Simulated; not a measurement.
**PdPt under changes of volume**

One of the cells (15.117 Å³/atom); the others are scaled copies at fixed shape and fractional positions:

```
Pt Pd
1.0
     1.38340    0.79871    4.56037
    -1.38340    0.79871    4.56037
     0.00000   -1.59741    4.56037
Pt Pd
1 1
Direct
  0.50000 0.50000 0.50000
  0.00000 0.00000 0.00000
```

The cell comes from a database or a generator and needn't be the stable form of this composition.

* Program: an electronic-structure code
* Functional: r2SCAN
* Potentials or basis: built-in PAW
* Cutoff: 500 eV (not typed: the program's choice for these potentials)
* k mesh: 11 × 11 × 11
* Occupations: fermi-dirac, width 0.05 eV
* Spin: no spin polarisation

```csv
volume (Å³/atom),energy over the lowest point (meV/atom),pressure (GPa)
14.210,?,?
14.512,14.72,9.3
14.814,2.54,3.9
15.117,0.00,-0.9
15.419,5.95,-5.1
15.721,19.36,-8.8
16.024,39.30,-12.0
```

**Question.** What does the run at 14.210 Å³/atom give?

**Answer.** Energy over the lowest point 37.78 meV/atom; pressure 15.5 GPa.

Worked out: A Birch-Murnaghan fit of order 3 (a polynomial in V^(-2/3)) to the other rows has its minimum at 15.05 Å³/atom with B0 = V·E''(V) = 230 GPa and B' = 5.5 at fixed shape and positions, which overstates the stiffness. It gives 37.92 meV/atom at 14.210 Å³/atom, against the run's 37.78, and -dE/dV = 15.5 GPa, against 15.5.

Energies are extrapolated to zero smearing.

Caveats: the PAW data sets come from PBE, with cores solved anew for the run's functional, which leaves a small shift of forces and pressure.

Timing: 7 timed runs behind this (r2SCAN single point; inputs of 2 atoms) needed 2.5 to 3.8 s of wall time each (median 2.8 s), on 2 threads of Intel Xeon 6975P-C (Granite Rapids). Launch command: `dft run input.yaml --threads 2 --pin off --max-ram 5632MiB --backend cpu --events-out ev --progress --plain --runs-dir out`. The hosts were shared, so the times are rough. The program was a development build.
